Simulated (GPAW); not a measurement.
# Mo3Ir in GPAW: the effect of strain biaxial xy

Mo3Ir:

```
Ir Mo
1.0
     4.80267    0.00000    0.00000
     0.00000    4.80267    0.00000
     0.00000    0.00000    5.00278
Ir Mo
2 6
Direct
  0.00000 0.00000 0.00000
  0.50000 0.50000 0.50000
  0.00000 0.50000 0.75000
  0.00000 0.50000 0.25000
  0.75000 0.00000 0.50000
  0.25000 0.00000 0.50000
  0.50000 0.75000 0.00000
  0.50000 0.25000 0.00000
```

The cell comes from a database or a generator and needn't be the stable form of this composition.

Alike in all runs:

| Item | Value |
| --- | --- |
| Program | GPAW 26.7.0 |
| Task | single point |
| Functional | PBEsol |
| Potentials or basis | PAW data sets generated in the run's folder for this functional |
| Cutoff | 600 eV |
| Basis | pw |
| k mesh | 4 × 4 × 4 |
| Occupations | fermi-dirac, width 0.05 eV |
| Spin | no spin polarisation |
| Maxiter | 150 |

```tsv
strain biaxial xy	pressure (GPa)
-0.04	?
-0.02	1.5
-0.01	-4.4
0	-9.8
0.01	-14.6
0.02	-18.9
```

**Question.** What does the run with strain biaxial xy -0.04 give?

**Answer.** Pressure 15.6 GPa.

Worked out: A parabola through the other rows of the pressure, of slope -727 GPa per unit of strain biaxial xy there, extrapolates to 15.0 GPa, against the run's 15.6.

Caveats: the density grid can change from cell to cell, which puts small steps into energies and stress.

Timing: 6 timed runs behind this (PBEsol single point; inputs of 8 atoms) took 4.1 to 11 min of wall time each (median 9.3 min), on one thread of Arm Neoverse N1. The hosts were shared, so the times are rough.
